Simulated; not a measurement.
## BAsO4: do energies and stresses tell the same story?

Method: DFT r2SCAN, scalar-relativistic, plane waves, PAW.

Cutoff 500 eV; k points 8×8×8 on the computed 6-atom cell (Γ-centred); Gaussian smearing, width 0.02 eV; no spin polarisation.

Relaxed cell: I-4, a = 4.486 Å, b = 4.486 Å, c = 6.814 Å, α = 90.00°, β = 90.00°, γ = 90.00°, 6 atoms in the primitive cell. Whether it is the stable form of this composition wasn't checked.

Energies at zero smearing and pressures from the stress tensor, at volumes with shape and atoms relaxed:
```json
{"V (Å³/atom)": "10.739", "E − E(first) (meV/atom)": "0.00", "P (GPa)": "3.77"}
{"V (Å³/atom)": "11.082", "E − E(first) (meV/atom)": "-5.88", "P (GPa)": "1.76"}
{"V (Å³/atom)": "11.424", "E − E(first) (meV/atom)": "-7.73", "P (GPa)": "0.00"}
{"V (Å³/atom)": "11.767", "E − E(first) (meV/atom)": "-6.02", "P (GPa)": "-1.56"}
{"V (Å³/atom)": "12.110", "E − E(first) (meV/atom)": "-1.13", "P (GPa)": "-2.96"}
```

**Question.** Check P = −dE/dV between neighbouring volumes, and get the bulk modulus from the pressures alone.

**Answer.** With 1 eV/Å³ = 160.2 GPa:
```csv
middle V (Å³/atom),−ΔE/ΔV (GPa),mean P (GPa)
10.910,2.750,2.763
11.253,0.866,0.880
11.596,-0.802,-0.780
11.938,-2.285,-2.262
```

The two differ by 0.02 GPa at most. The mean of two end pressures misses the average over a step by about ΔV² P″/12, up to 0.02 GPa here; with that taken off 0.01 GPa remains. Around V = 11.424 Å³/atom, the two neighbours give B = −V ΔP/ΔV = 11.424 × 3.32 / 0.685 = 55.3 GPa, against B0 = 55.6 GPa from the Birch–Murnaghan fit of the energies.

Wall-clock times with 6 atoms in the input, where recorded: r2SCAN cell relaxation, 2.4 min on one thread of Arm Neoverse V1; r2SCAN fixed-volume relaxation (4 runs), 2.7 to 3.4 min each on one thread of Intel Xeon Platinum 8259CL (Skylake/Cascade Lake); r2SCAN single point, 3.6 min on one thread of Intel Xeon Platinum 8259CL (Skylake/Cascade Lake). Each time covers all that its run computed. The hosts were shared with other jobs. The program was a development build.
